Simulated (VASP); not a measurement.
# CaF2 (Fluorite) (Fm-3m) in VASP: further runs, part 2 of 3

VASP 6.6.1. The steps go on from the part before.

## 3. G0W0 quasiparticle levels, PBE

Input file POSCAR:

```
CaF2
1.0
    0.0000000000      2.7310000000      2.7310000000
    2.7310000000      0.0000000000      2.7310000000
    2.7310000000      2.7310000000      0.0000000000
Ca F
1 2
Direct
    0.0000000000      0.0000000000      0.0000000000
    0.7500000000      0.7500000000      0.7500000000
    0.2500000000      0.2500000000      0.2500000000
```

Input file INCAR.step1:

```
SYSTEM = CaF2
PREC = Accurate
ENCUT = 500
EDIFF = 1E-8
ISMEAR = 0
SIGMA = 0.01
LREAL = .False.
LASPH = .True.
NELM = 100
ALGO = Normal
LWAVE = .True.
LCHARG = .False.
GGA = PE
```

Input file INCAR.step2:

```
SYSTEM = CaF2
PREC = Accurate
ENCUT = 500
EDIFF = 1E-8
ISMEAR = 0
SIGMA = 0.01
LREAL = .False.
LASPH = .True.
NELM = 1
ALGO = Exact
LWAVE = .True.
LCHARG = .False.
GGA = PE
NBANDS = 149
LOPTICS = .True.
ISTART = 1
```

Input file INCAR.step3:

```
SYSTEM = CaF2
PREC = Accurate
ENCUT = 500
EDIFF = 1E-8
ISMEAR = 0
SIGMA = 0.01
LREAL = .False.
LASPH = .True.
ALGO = EVGW0
LWAVE = .False.
LCHARG = .False.
GGA = PE
NELMGW = 1
NBANDS = 149
ENCUTGW = 100
NOMEGA = 48
PRECFOCK = Fast
ISTART = 1
NBANDSGW = 20
```

Input file KPOINTS:

```
Automatic mesh
0
Gamma
  4 4 4
  0 0 0
```

Potentials or basis: VASP PAW PBE potentials, release 64 (Ca_sv_GW, F_GW).

The run is started by

```console
> cat potpaw_PBE.64/Ca_sv_GW/POTCAR potpaw_PBE.64/F_GW/POTCAR > POTCAR
> cp INCAR.step1 INCAR
> mpirun -np 1 vasp_std > vasp.out
> cp INCAR.step2 INCAR
> mpirun -np 1 vasp_std > vasp.out
> cp INCAR.step3 INCAR
> mpirun -np 1 vasp_std > vasp.out
```

OUTCAR:

```text
SYSTEM = CaF2
   PREC = Accurate
   ENCUT = 500
   EDIFF = 1E-8
   ISMEAR = 0
   LREAL = .False.
   LASPH = .True.
   GGA = PE
   NELMGW = 1
   ENCUTGW = 100
   PRECFOCK = Fast
   ISTART = 1

 ion  position               nearest neighbor table
   1  0.000  0.000  0.000-   2 2.37   2 2.37   2 2.37   2 2.37   3 2.37   3 2.37   3 2.37   3 2.37

   2  0.750  0.750  0.750-   1 2.37   1 2.37   1 2.37   1 2.37
   3  0.250  0.250  0.250-   1 2.37   1 2.37   1 2.37   1 2.37

  LATTYP: Found a face centered cubic cell.
 ALAT       =     5.4620000000

  Lattice vectors:

 A1 = (   0.0000000000,   2.7310000000,   2.7310000000)
 A2 = (   2.7310000000,   0.0000000000,   2.7310000000)
 A3 = (   2.7310000000,   2.7310000000,   0.0000000000)

Analysis of symmetry for initial positions (statically):
=====================================================================
 Subroutine PRICEL returns:
 Original cell was already a primitive cell.

 Routine SETGRP: Setting up the symmetry group for a
 face centered cubic supercell.

 Subroutine GETGRP returns: Found 48 space group operations
 (whereof 48 operations were pure point group operations)
 out of a pool of 48 trial point group operations.

The static configuration has the point symmetry O_h .

Analysis of symmetry for dynamics (positions and initial velocities):
=====================================================================
 Subroutine PRICEL returns:
 Original cell was already a primitive cell.

 Routine SETGRP: Setting up the symmetry group for a
 face centered cubic supercell.

 Subroutine GETGRP returns: Found 48 space group operations
 (whereof 48 operations were pure point group operations)
 out of a pool of 48 trial point group operations.

The dynamic configuration has the point symmetry O_h .

 Subroutine INISYM returns: Found 48 space group operations
 (whereof 48 operations are pure point group operations),
 and found     1 'primitive' translations

----------------------------------------------------------------------------------------

                                     Primitive cell

  volume of cell :      40.7376

  direct lattice vectors                    reciprocal lattice vectors
     0.000000000  2.731000000  2.731000000    -0.183083120  0.183083120  0.183083120
     2.731000000  0.000000000  2.731000000     0.183083120 -0.183083120  0.183083120
     2.731000000  2.731000000  0.000000000     0.183083120  0.183083120 -0.183083120

  length of vectors
     3.862217239  3.862217239  3.862217239     0.317109265  0.317109265  0.317109265

  position of ions in fractional coordinates (direct lattice)
     0.000000000  0.000000000  0.000000000
     0.750000000  0.750000000  0.750000000
     0.250000000  0.250000000  0.250000000

  ion indices of the primitive-cell ions
   primitive index   ion index
                 1           1
                 2           2
                 3           3

----------------------------------------------------------------------------------------

 KPOINTS: Automatic mesh

Automatic generation of k-mesh.
 Grid dimensions read from file:
 generate k-points for:    4    4    4

 Generating k-lattice:

  Cartesian coordinates                     Fractional coordinates (reciprocal lattice)
    -0.045770780  0.045770780  0.045770780     0.250000000  0.000000000  0.000000000
     0.045770780 -0.045770780  0.045770780     0.000000000  0.250000000  0.000000000
     0.045770780  0.045770780 -0.045770780     0.000000000  0.000000000  0.250000000

  Length of vectors
     0.079277316  0.079277316  0.079277316

  Shift w.r.t. Gamma in fractional coordinates (k-lattice)
     0.000000000  0.000000000  0.000000000

 Subroutine IBZKPT returns following result:
 ===========================================

 Found      8 irreducible k-points:

 Following reciprocal coordinates:
            Coordinates               Weight
  0.000000  0.000000  0.000000      1.000000
  0.250000  0.000000  0.000000      8.000000
  0.500000  0.000000  0.000000      4.000000
  0.250000  0.250000  0.000000      6.000000
  0.500000  0.250000  0.000000     24.000000
 -0.250000  0.250000  0.000000     12.000000
  0.500000  0.500000  0.000000      3.000000
 -0.250000  0.500000  0.250000      6.000000
   k-points           NKPTS =      8   k-points in BZ     NKDIM =     64   number of bands    NBANDS=    149
   number of dos      NEDOS =    301   number of ions     NIONS =      3
   total plane-waves  NPLWV =  21952
   dimension x,y,z NGX =    28 NGY =   28 NGZ =   28
   dimension x,y,z NGXF=    56 NGYF=   56 NGZF=   56
   ions per type =               1   2
   NGX,Y,Z   is equivalent  to a cutoff of  12.05, 12.05, 12.05 a.u.
   NGXF,Y,Z  is equivalent  to a cutoff of  24.10, 24.10, 24.10 a.u.
 SYSTEM =  CaF2
   PREC   = accura    normal or accurate (medium, high low for compatibility)
   ISTART =      1    job   : 0-new  1-cont  2-samecut
   ICHARG =      0    charge: 1-file 2-atom 10-const
   ISPIN  =      1    spin polarized calculation?
   LNONCOLLINEAR =      F non collinear calculations
   LSORBIT =      F    spin-orbit coupling
   LASPH  =      T    aspherical Exc in radial PAW
   ENCUT  =  500.0 eV  36.75 Ry    6.06 a.u.   7.04  7.04  7.04*2*pi/ulx,y,z
   NELM   =     60;   NELMIN=  2; NELMDL=  0     # of ELM steps
   EDIFF  = 0.1E-07   stopping-criterion for ELM
   LREAL  =      F    real-space projection
   EDIFFG = 0.1E-06   stopping-criterion for IOM
   NSW    =      0    number of steps for IOM
   IBRION =     -1    ionic relax: 0-MD 1-quasi-New 2-CG
   NFREE  =      0    steps in history (QN), initial steepest desc. (CG)
   ISIF   =      0    stress and relaxation
   ISYM   =      3    0-nonsym 1-usesym 2-fastsym
   POTIM  = 0.5000    time-step for ionic-motion
   TEBEG  =    0.0;   TEEND  =   0.0 temperature during run
   PSTRESS=    0.0 pullay stress
   NELECT =      24.0000    total number of electrons
   NUPDOWN=      -1.0000    fix difference up-down
   EMIN   =  10.00;   EMAX   =-10.00  energy-range for DOS
   EFERMI =   0.00;   METHOD = LEGACY
   ISMEAR =     0;   SIGMA  =   0.01  broadening in eV -4-tet -1-fermi 0-gaus
   EFERMI_NEDOS =   21; number of points for ismear=-14 and -15
   IALGO  =     38    algorithm
   IMIX   =      4    mixing-type and parameters
     AMIX     =   0.40;   BMIX     =  1.00
     AMIX_MAG =   1.60;   BMIX_MAG =  1.00
  volume/ion in A,a.u.               =      13.58        91.64
  Fermi-wavevector in a.u.,A,eV,Ry     =   1.372398  2.593457 25.626266  1.883477
  Thomas-Fermi vector in A             =   2.498009
   LORBIT       =      0    0 simple, 1 ext, 2 COOP (PROOUT), +10 PAW based schemes
   GGA     = PE    functional components
   LHFCALC =     T    Hartree Fock is set to
   PRECFOCK=fast      Normal, Fast or Accurate (Low or Medium for compatibility)
   ENCUT4O =  -1.0   cutoff for four orbital integrals eV
   NKREDX  =     1    reduce k-point grid by
   NKREDY  =     1    reduce k-point grid by
   NKREDZ  =     1    reduce k-point grid by
   AEXX    =    1.0000 exact exchange contribution
   HFSCREEN=    0.0000 screening length (either q_TF or 0.3 A-1)
   HFSCREENC=   0.0000 screening length for correlation (either q_TF or 0.3 A-1)
   ENCUTFOCK=  -1.0 apply spherical cutoff to Coloumb kernel
   IVDW    =     0    specifies the selected vdW correction
   LEPSILON=     F    determine dielectric tensor
   LRPA    =     F    only Hartree local field effects (RPA)
   LRPAFORCE           =     F    calculate RPA forces
   ENCUTGW             = 100.0    cutoff for response function in eV
   ENCUTGWSOFT         =  80.0    soft cutoff for Coulomb kernel in GW response function in eV
   ENCUTLF             =  -1.0    cutoff for local field effects
   NELMGW              =     1    number of iterations in solving QP/BSE equation
   NELMHF              =     1    number of iterations in the inner HF iteration
   NKREDLFX            =     1    NKREDLFY  =   1   NKREDLFZ  =   1
 non-spin polarized calculation
 Gauss-broadening in eV      SIGMA  =   0.01
  energy-cutoff  :      500.00
  volume of cell :       40.74
 maximum number of plane-waves:      1056
  NGX = 16; NGY = 16; NGZ = 16
   NGX = 15   NGY = 15   NGZ = 15
 maximum number of plane-waves:       100
 NGX is ok and might be reduce to    14

 QP shifts <psi_nk| G(iteration)W_0 |psi_nk>: iteration 1
 for sc-GW calculations column KS-energies equals QP-energies in previous step
 and V_xc(KS)=  KS-energies - (<T + V_ion + V_H > + <T+V_H+V_ion>^1  + <V_x>^1)

 k-point   1 :       0.0000    0.0000    0.0000
  band No.  KS-energies  QP-energies   sigma(KS)   V_xc(KS)     V^pw_x(r,r')   Z            occupation Imag(sigma)

      1     -35.0367     -37.7875     -24.6950     -20.6919     -34.4630       0.6872       2.0000       0.8395
      2     -18.9294     -22.8953     -28.0348     -22.6005     -36.7289       0.7298       2.0000       0.7906
      3     -18.1689     -22.1754     -28.9698     -23.5222     -37.5851       0.7355       2.0000       0.7248
      4     -15.9755     -19.2555     -24.0090     -19.9911     -27.9755       0.8164       2.0000       0.2172
      5     -15.9755     -19.2555     -24.0090     -19.9911     -27.9755       0.8164       2.0000       0.2172
      6     -15.9755     -19.2555     -24.0090     -19.9911     -27.9755       0.8164       2.0000       0.2172
[... 12 lines left out ...]
     19      17.9239      19.0260      -6.7212      -8.0037      -2.9139       0.8594       0.0000      -0.1823
     20      17.9239      19.0260      -6.7212      -8.0037      -2.9139       0.8594       0.0000      -0.1823
[... 148 lines left out ...]
      1     -34.9925     -37.7644     -24.7255     -20.7401     -34.4885       0.6955       2.0000       0.8110
      2     -18.9191     -22.8165     -27.5876     -22.2741     -35.8827       0.7335       2.0000       0.7263
      3     -18.9191     -22.8165     -27.5876     -22.2741     -35.8827       0.7335       2.0000       0.7263
      4     -16.0813     -19.3711     -23.8987     -19.8447     -27.9108       0.8115       2.0000       0.2535
      5     -15.6413     -19.0194     -24.8984     -20.7587     -29.2597       0.8160       2.0000       0.2739
      6     -15.6413     -19.0194     -24.8984     -20.7587     -29.2597       0.8160       2.0000       0.2739
[... 12 lines left out ...]
     19      16.6322      18.5369      -9.9795     -12.2495      -6.0243       0.8391       0.0000      -0.1855
     20      16.6322      18.5369      -9.9795     -12.2495      -6.0243       0.8391       0.0000      -0.1855
```

Run time: 3.3 min. Hardware: 1 thread of Intel Xeon Platinum 8175M at 2.50GHz (Skylake/Cascade Lake), shared host; peak memory 0.38 GiB.

What came out:

* Band gap on the k mesh, mean-field level: 7.30 eV, indirect (least direct gap 7.55 eV)
* Quasiparticle gap: 10.33 eV
* Least direct quasiparticle gap: 10.64 eV

Caveat: the k mesh is coarse (spacing up to 0.50 Å⁻¹), so the values aren't converged; bands, screening cutoff and mesh are small and nothing is extrapolated, so the quasiparticle values aren't converged. A k mesh can miss the band edges.

(Part 2 of 3 ends here.)
